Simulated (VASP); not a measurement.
**CuO under changes of volume**

One of the cells (11.274 Å³/atom); the others are scaled copies at fixed shape and fractional positions:

```xyz
4
Lattice="2.0042 -2.1678 0.0000 2.0042 2.1678 0.0000 0.0000 0.0000 5.1901" Properties=species:S:1:pos:R:3 pbc="T T T"
Cu    1.0021   -1.0839    0.0000
Cu    1.0021    1.0839    2.5950
O     2.0042    0.0000    1.2975
O     2.0042    0.0000    3.8926
```

Measurements of this composition are mostly on another form, of space group No. 15.

- Program: VASP 6.6.1
- Functional: PBE
- Potentials or basis: VASP PAW PBE potentials, release 64 (Cu, O)
- Cutoff: 520 eV
- k mesh: 9 × 9 × 5
- Occupations: fermi-dirac, width 0.05 eV
- Spin: no spin polarisation

| volume (Å³/atom) | energy over the lowest point (meV/atom) | pressure (GPa) |
| --- | --- | --- |
| 10.390 | 33.12 | 13.6 |
| 10.611 | 17.05 | 9.3 |
| 10.832 | 6.56 | 5.5 |
| 11.274 | 0.00 | -0.9 |
| 11.496 | ? | ? |
| 11.717 | 9.42 | -6.1 |

What does the run at 11.496 Å³/atom give?

Energy over the lowest point 2.92 meV/atom; pressure -3.7 GPa.

Worked out: A Birch-Murnaghan fit of order 3 (a polynomial in V^(-2/3)) to the other rows has its minimum at 11.22 Å³/atom with B0 = V·E''(V) = 150 GPa and B' = 4.7 at fixed shape and positions, which overstates the stiffness. It gives 2.94 meV/atom at 11.496 Å³/atom, against the run's 2.92, and -dE/dV = -3.5 GPa, against -3.7.

Energies are extrapolated to zero smearing.

Caveats: the run has no spin polarisation.

Cost: 6 timed runs behind this (PBE equation of state; inputs of 4 atoms) took 33 to 41 s of wall time each (median 37 s), on one MPI rank of Intel Xeon 6975P-C (Granite Rapids). Launch command: `mpirun -np 1 vasp_std > vasp.out`. The hosts were shared, so the times are rough.
